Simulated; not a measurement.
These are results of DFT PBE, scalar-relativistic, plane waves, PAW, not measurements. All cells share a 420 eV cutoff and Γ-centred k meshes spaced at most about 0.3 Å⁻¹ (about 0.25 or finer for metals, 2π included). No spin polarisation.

These are static total energies at zero pressure.

Task: Order these relaxed structures of ZrSiIr by energy, lowest first, with the energy over the lowest of them.
A.

```xyz
3
Lattice="4.2851 0.0000 0.0000 -2.1426 3.7110 0.0000 0.0000 0.0000 3.0936" Properties=species:S:1:pos:R:3 pbc="T T T"
Zr    2.1426    1.2370    0.0000
Si    0.0000    2.4740    1.5468
Ir    0.0000    0.0000    1.5468
```

B.

```xyz
12
Lattice="6.5780 0.0000 0.0000 0.0000 3.9783 0.0000 0.0000 0.0000 7.4355" Properties=species:S:1:pos:R:3 pbc="T T T"
Zr    3.4066    0.9946    1.3518
Zr    0.1177    0.9946    2.3660
Zr    3.1713    2.9837    6.0837
Zr    6.4603    2.9837    5.0695
Si    5.1213    0.9946    6.5544
Si    1.8323    0.9946    4.5989
Si    1.4567    2.9837    0.8811
Si    4.7457    2.9837    2.8366
Ir    4.2867    0.9946    4.2015
Ir    0.9977    0.9946    6.9518
Ir    2.2912    2.9837    3.2340
Ir    5.5802    2.9837    0.4837
```

Result: B (0 meV/atom), A (179 meV/atom). Forms: B Pnma; A P-6m2. Counting Si atoms around Ir and Zr (those within 1.25 times the shortest such distance or 1.15 times the sum of covalent radii): B has Zr 5, Ir 4; A has Zr 6, Ir 3. Origin: A, invented; B, reached from a Materials Project cell.

These runs have no spin–orbit coupling, which can matter for Ir. Cells relaxed within their symmetry can be saddle points. Some candidate types were left out of the draw beforehand, so a known form may be missing.
